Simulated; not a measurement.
Input and command of a plane-wave DFT calculation:

```yaml
crystal:
  lattice:
    - [7.8010613583, 0.0, 0.0]
    - [-3.9005306792, 6.7559173128, 0.0]
    - [0.0, 0.0, 6.4205829232]
  atoms:
    - { symbol: Ca, position: [0.1666666667, 0.3333333333, 0.25] }
    - { symbol: Ca, position: [0.1666666667, 0.8333333333, 0.25] }
    - { symbol: Ca, position: [0.6666666667, 0.3333333333, 0.25] }
    - { symbol: Ca, position: [0.6666666667, 0.8333333333, 0.25] }
    - { symbol: Ca, position: [0.3333333333, 0.1666666667, 0.75] }
    - { symbol: Ca, position: [0.3333333333, 0.6666666667, 0.75] }
    - { symbol: Ca, position: [0.8333333333, 0.1666666667, 0.75] }
    - { symbol: Ca, position: [0.8333333333, 0.6666666667, 0.75] }
    - { symbol: H, position: [0.0740740741, 0.037037037, 0.5138888889] }
basis:
  ecutwfc: 420
kpoints:
  mp_grid: { grid: [3, 3, 4] }
hamiltonian:
  xc: pbe
scf:
  occupations: { method: gaussian, width: 0.1 }
output:
  forces: true
  stress: true
  eigenvalues: true
relax:
  adjacent_minimum: "off"
  f_tol: 0.0325
  max_steps: 70
  cell: { stress_tol: 0.24 }
```

```bash
dft run input.yaml --threads 2 --pin off --max-ram 5120MiB --backend cpu --events-out ev --progress --plain --runs-dir out
```

Processor: Arm Neoverse V2, 2 threads, on a host shared with other jobs.

**Question.** Estimate time, memory and problem size.

**Answer.** About 43 s on 2 threads of Arm Neoverse V2 (shared host), peak memory 0.61 GiB. It solves 50 bands at 14 k points (the mesh reduced by the symmetry that the task leaves, which can be less than the crystal's) with about 6435 plane waves (on the last cell), in 29 SCF iterations over 5 ionic steps.